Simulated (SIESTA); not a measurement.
# TlF under changes of volume

One of the cells (22.583 Å³/atom); the others are scaled copies at fixed shape and fractional positions:

```
CELL_PARAMETERS angstrom
-1.91460 1.91460 3.08027
1.91460 -1.91460 3.08027
1.91460 1.91460 -3.08027
ATOMIC_POSITIONS crystal
Tl 0.00000 0.00000 0.00000
F 0.50000 0.50000 0.00000
```

```yaml
Program: SIESTA 5.4.2
Functional: PBE
Potentials_or_basis: PseudoDojo 0.4 standard (PBE files)
Basis: DZP (energy shift 0.002 Ry; radii capped at 9.5 bohr)
Grid_cutoff: 800 Ry
Energy_shift: 0.002 Ry
k_mesh: 10 × 10 × 10
Occupations: fermi-dirac, width 0.05 eV
Spin: no spin polarisation
```

```tsv
volume (Å³/atom)	energy over the lowest point (meV/atom)	pressure (GPa)	gap on the mesh (eV)
20.811	40.10	5.2	1.86
21.254	27.28	4.1	1.93
21.697	17.31	3.1	2.01
22.583	?	?	?
23.025	1.42	0.8	2.20
23.468	0.00	0.2	2.26
```

Problem. What does the run at 22.583 Å³/atom give?

Solution. Energy over the lowest point 4.63 meV/atom; pressure 1.5 GPa; gap on the mesh 2.14 eV.

Worked out: A Birch-Murnaghan fit of order 3 (a polynomial in V^(-2/3)) to the other rows has its minimum at 23.64 Å³/atom, just outside them, with B0 = V·E''(V) = 29 GPa and B' = 5.1 at fixed shape and positions, which overstates the stiffness. It gives 4.63 meV/atom at 22.583 Å³/atom, against the run's 4.63, and -dE/dV = 1.5 GPa, against 1.5. A straight line through the other rows of the gap, of slope 3.33 eV per unit of ln V (its deformation potential), gives 2.13 eV, against the run's 2.14.

Energies are extrapolated to zero smearing.

Caveats: semicore shells carry a single zeta, which can move pressures by several GPa and volumes by a few percent; spin-orbit coupling is left out, which as a rule narrows the gap of such compounds by several tenths of an eV; the basis of atomic orbitals isn't converged, which shifts pressures, moduli and gaps.

A mesh can miss the band edges.

Run times: 6 timed runs behind this (PBE single point; inputs of 2 atoms) needed 69 to 86 s of wall time each (median 78 s), on one thread of Arm Neoverse V1. Launch command of the longest: `siesta < TlF.fdf > TlF.out 2>&1`. The hosts were shared with other jobs, which can slow a run.
